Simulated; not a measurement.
## PtRh (R-3m) under several functionals

Plane-wave DFT with scalar-relativistic PAW potentials. The same structure was relaxed (cell and atoms, symmetry kept) in separate runs at each level. Whether it is the stable form of this composition wasn't checked. No spin polarisation.

| level | cutoff (eV) | k mesh | V (Å³/atom) | a (Å) | c (Å) |
| --- | --- | --- | --- | --- | --- |
| LDA | 420 | 18×18×18 | 13.994 | 2.709 | 13.214 |
| PBEsol | 420 | 18×18×18 | 14.272 | 2.726 | 13.302 |
| PBE | 420 | 18×18×18 | 14.849 | 2.763 | 13.476 |

**Question.** Where does r2SCAN (500 eV, k mesh 18×18×18) fall?

**Answer.** V (Å³/atom) 14.513, a (Å) 2.742, c (Å) 13.377. Its volume is between those of PBEsol and PBE. The usual order of volumes, LDA < PBEsol < PBE, holds here (13.994, 14.272, 14.849 Å³/atom). As a rule LDA overbinds; PBEsol, built on the gradient expansion of slowly varying densities, lies between LDA and PBE; PBE's stronger gradient term for exchange weakens bonds. r2SCAN lies 2.3 % under PBE in volume.

Spin–orbit coupling is left out, which can shift energies with elements as heavy as these.

Wall times with 2 atoms in the input: PBE cell relaxation, 87 s; PBEsol cell relaxation, 92 s; r2SCAN cell relaxation, 2 min; LDA cell relaxation, 3.8 min. They ran on one thread of Intel Xeon at 2.5 GHz (Skylake/Cascade Lake), where recorded. The times give a sense of scale, and aren't a controlled comparison. Some hosts were shared, and the program was a development build.
